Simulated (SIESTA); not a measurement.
Runs of SIESTA 5.4.2 on CdSnAs2. Symmetry: I-42d, No. 122, tetragonal system. The conventional cell has a = 6.146 Å, b = 6.146 Å, c = 12.042 Å, α = 90.00°, β = 90.00°, γ = 90.00°. Sn (site symmetry -4) is surrounded by 4 As at 2.63 Å. Cd (site symmetry -4) is surrounded by 4 As at 2.66 Å. As (site symmetry 2) is surrounded by 2 Sn at 2.63 Å and 2 Cd at 2.66 Å. The cell is a database's computed one.

| task | level | potentials or basis | k mesh | mesh quality | gap on the mesh (eV) | pressure (GPa) | V0 of scaled cells (Å³/atom) | B0 (GPa) | largest force (eV/Å) |
| --- | --- | --- | --- | --- | --- | --- | --- | --- | --- |
| equation of state | LDA | PseudoDojo 0.4 standard (LDA files), DZP (energy shift 0.003 Ry; two zetas on semicore shells) | 4 × 4 × 4 | coarse | - | - | 27.30 | 63 | - |
| band structure | PBEsol | PseudoDojo 0.4 standard (PBEsol files), DZP (energy shift 0.003 Ry; two zetas on semicore shells) | 6 × 6 × 6 | not flagged | none | (c) | - | - | 0.30 |
| equation of state | PBEsol | PseudoDojo 0.4 standard (PBEsol files), DZP (energy shift 0.003 Ry; two zetas on semicore shells) | 4 × 4 × 4 | coarse | - | - | 28.15 | (a) | - |
| band structure | LDA | PseudoDojo 0.4 standard (LDA files), DZP (energy shift 0.003 Ry; two zetas on semicore shells) | 6 × 6 × 6 | not flagged | none | (b) | - | - | 0.32 |

Alike in all rows: no spin polarisation; cell as given; smearing fermi-dirac 0.05 eV; grid cutoff 800 Ry; energy shift 0.003 Ry.

Task: Fill in the values left out.

Result: (a) 56; (b) -2.3; (c) -0.6.

Caveats: some runs use coarse meshes; the basis of atomic orbitals isn't converged, which shifts pressures, moduli and gaps; the cell was scaled at fixed shape and fractional positions, which overstates the stiffness of a crystal with free parameters, most of all of layers and chains (some runs).

A k mesh can miss the band edges, and the runs leave out spin-orbit coupling on As, Cd, Sn.

A gap of «none» marks a metal or a gap under the smearing width.

Not every run made on this cell is shown here.

Wall-clock times with 8 atoms in the input: LDA band structure, 3.7 min; PBEsol band structure, 3.9 min; PBEsol equation of state, 16 min; LDA equation of state, 20 min. They ran on one thread of Arm Neoverse V1 or Intel Xeon 6975P-C (Granite Rapids). This isn't a like-for-like benchmark. The hosts were shared, so the times are rough.
